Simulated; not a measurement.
**Hg3AsS4Cl: the band gap up the ladder of functionals**

The task here is to estimate one member of a computed series from the others.

The runs shown are made with an electronic-structure code. PAW datasets, plane waves. (Simulation; spin polarisation is off.)

### The cell

The cell was relaxed beforehand with r2SCAN+rVV10.

It is hexagonal, P6_3mc (No. 186); conventional cell a = 7.485 Å, c = 8.936 Å, 24.09 Å³ an atom. Around Hg lie 3 S at 2.46–2.54 Å and 2 Cl at 2.95–3.29 Å; around As lie 3 S at 2.28 Å; around S lie 3 Hg at 2.46 Å; around S lie 1 As at 2.28 Å and 2 Hg at 2.54 Å; around Cl lie 6 Hg at 2.95–3.29 Å.

The structure in full:

Space group P6_3mc (No. 186). a = 7.485 Å, b = 7.485 Å, c = 8.936 Å, α = 90.00°, β = 90.00°, γ = 120.00°
```tsv
atom	site	symmetry	x	y	z
Hg	6c	.m.	0.4962	0.9925	0.2465
As	2a	3m.	0.0000	0.0000	0.2250
S	2b	3m.	0.3333	0.6667	0.1051
S	6c	.m.	0.7037	0.8519	0.8632
Cl	2b	3m.	0.6667	0.3333	0.0282
```

Set-up of the first run:

File input.yaml:

```yaml
crystal:
  lattice:
    - [7.4852447393, 0.0, 0.0]
    - [-3.7426223696, 6.4824120978, 0.0]
    - [0.0, 0.0, 8.9361597862]
  atoms:
    - { symbol: Hg, position: [0.4962402248, 0.9924804495, 0.2464742159] }
    - { symbol: Hg, position: [0.5037597752, 0.0075195505, 0.7464742159] }
    - { symbol: Hg, position: [0.9924804495, 0.4962402248, 0.7464742159] }
    - { symbol: Hg, position: [0.5037597752, 0.4962402248, 0.7464742159] }
    - { symbol: Hg, position: [0.4962402248, 0.5037597752, 0.2464742159] }
    - { symbol: Hg, position: [0.0075195505, 0.5037597752, 0.2464742159] }
    - { symbol: As, position: [0.0, 0.0, 0.2249976791] }
    - { symbol: As, position: [0.0, 0.0, 0.7249976791] }
    - { symbol: S, position: [0.3333333333, 0.6666666667, 0.1050911326] }
    - { symbol: S, position: [0.7037232059, 0.851861603, 0.8632064991] }
    - { symbol: S, position: [0.851861603, 0.148138397, 0.3632064991] }
    - { symbol: S, position: [0.148138397, 0.2962767941, 0.8632064991] }
    - { symbol: S, position: [0.2962767941, 0.148138397, 0.3632064991] }
    - { symbol: S, position: [0.6666666667, 0.3333333333, 0.6050911326] }
    - { symbol: S, position: [0.148138397, 0.851861603, 0.8632064991] }
    - { symbol: S, position: [0.851861603, 0.7037232059, 0.3632064991] }
    - { symbol: Cl, position: [0.6666666667, 0.3333333333, 0.0281690433] }
    - { symbol: Cl, position: [0.3333333333, 0.6666666667, 0.5281690433] }
kpoints:
  mp_grid: { grid: [6, 6, 4] }
  band_path:
    path:
      - [[0.0, 0.0, 0.0], [0.5, 2.169900832972e-17, 2.210986132466e-19], [0.3333333333333, 0.3333333333333, 1.090999562692e-19], [0.0, 0.0, 0.0], [-6.662911171098e-36, 3.961181411317e-36, 0.5], [0.5, 2.16396721743e-17, 0.5], [0.3333333333333, 0.3333333333333, 0.5], [-6.662911171098e-36, 3.961181411317e-36, 0.5]]
      - [[0.5, 2.16396721743e-17, 0.5], [0.5, 2.169900832972e-17, 2.210986132466e-19]]
      - [[0.3333333333333, 0.3333333333333, 0.5], [0.3333333333333, 0.3333333333333, 1.090999562692e-19]]
    npoints: 10
hamiltonian:
  xc: pbe
scf:
  occupations: { method: fermi_dirac, width: 0.02 }
  n_extra_bands: 8
output:
  forces: true
  stress: true
  eigenvalues: true
  write_density: true
  write_potential: true
  elf: true
  volumetric_format: npy
```

Steps of the session up to this table: PBE band path; r2SCAN at the same geometry; HSE06; PBE+SOC; Single point with PBE0.

One table of the session follows, with a row left open; its other results are not shown here.

| level | gap (eV) |
| --- | --- |
| PBE | 1.40 |
| r2SCAN | 1.69 |
| HSE06 | ? |
| PBE+SOC | 1.40 |
| PBE0 | 2.92 |

Estimate the missing values for HSE06.

As computed: gap (eV): 2.26. In the column «gap (eV)» it lies between r2SCAN (1.69) and PBE0 (2.92).

Meshes: PBE 6×6×4, r2SCAN 6×6×4, HSE06 3×3×2, PBE+SOC 6×6×4, PBE0 3×3×2

What this shows: The gap runs from 1.40 eV (PBE) to 2.92 eV (PBE0). Against HSE06, PBE is short by 0.86 eV, at 62 % of it, and r2SCAN 75 %. PBE0 lies 0.67 eV above HSE06, which differs from it by screening the long-range exchange.

To keep in mind: Warnings in the runs' records: stress scf threshold loose, stress exchange threshold loose.

Timing: 5 timed runs behind this (inputs of 18 atoms) took 10 to 84 s of wall time each (median 21 s), on one NVIDIA H100 GPU, with 4 threads of AMD EPYC 7R13 (Zen 3). Among them: r2SCAN single point, 10 s; PBE band structure, 13 s; PBE0 single point, 75 s; HSE06 single point, 84 s. This isn't a like-for-like benchmark. The hosts were shared with other jobs. The program was a development build.
